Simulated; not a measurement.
## One structure, 3 elements: TiH2, ZrH2, HfH2

Plane-wave DFT with scalar-relativistic PAW potentials, cutoff 420 eV, Γ-centred meshes chosen by cell and gap, Gaussian smearing with energies taken to zero width. Every cell was relaxed (cell and atoms) in a run of its own, within the symmetry of its start. Functional: PBE.

All members share space group Fm-3m and the same sites; only the element on one set of sites changes (Ti, Zr, Hf). Members needn't be the stable form of their composition. Energies over the elements, where given, are against the elements' standard states in the same functional (H₂, N₂, O₂ and halogens uncorrected, Hg as a solid). The first member:

Space group Fm-3m (No. 225). a = 4.423 Å, b = 4.423 Å, c = 4.423 Å, α = 90.00°, β = 90.00°, γ = 90.00°
```tsv
atom	site	symmetry	x	y	z
Ti	4a	m-3m	0.0000	0.0000	0.0000
H	8c	-43m	0.2500	0.7500	0.7500
```

| compound | V (Å³/atom) | a (Å) | energy over elements (eV/atom) |
| --- | --- | --- | --- |
| TiH2 | 7.21 | 4.423 | -0.492 |
| HfH2 | 8.81 | 4.728 | -0.461 |

**Question.** Predict the member with Zr.

**Answer.** V (Å³/atom) 9.26, a (Å) 4.808, energy over elements (eV/atom) -0.566. Interpolating linearly in period between Ti and Hf would give 8.01 Å³/atom (13.6 % too small), with -0.476 eV/atom over the elements. Over the whole series the volume has no steady trend down the group (least for Ti); all are metallic on the mesh; binding against the elements is strongest for Zr. Hf is no larger than Zr here (8.81 against 9.26 Å³/atom), as one expects from the lanthanide contraction and relativistic shrinking of 6s.

Spin-orbit coupling is left out, which matters for the bands of heavy elements.

Timing: 7 timed runs behind this (inputs of 2 to 3 atoms) took 1.4 to 16 s of wall time each (median 7.9 s), on 1 to 4 threads of AMD EPYC 9B45 (Zen 5), where recorded. Some hosts were shared with other jobs. The program was a development build.
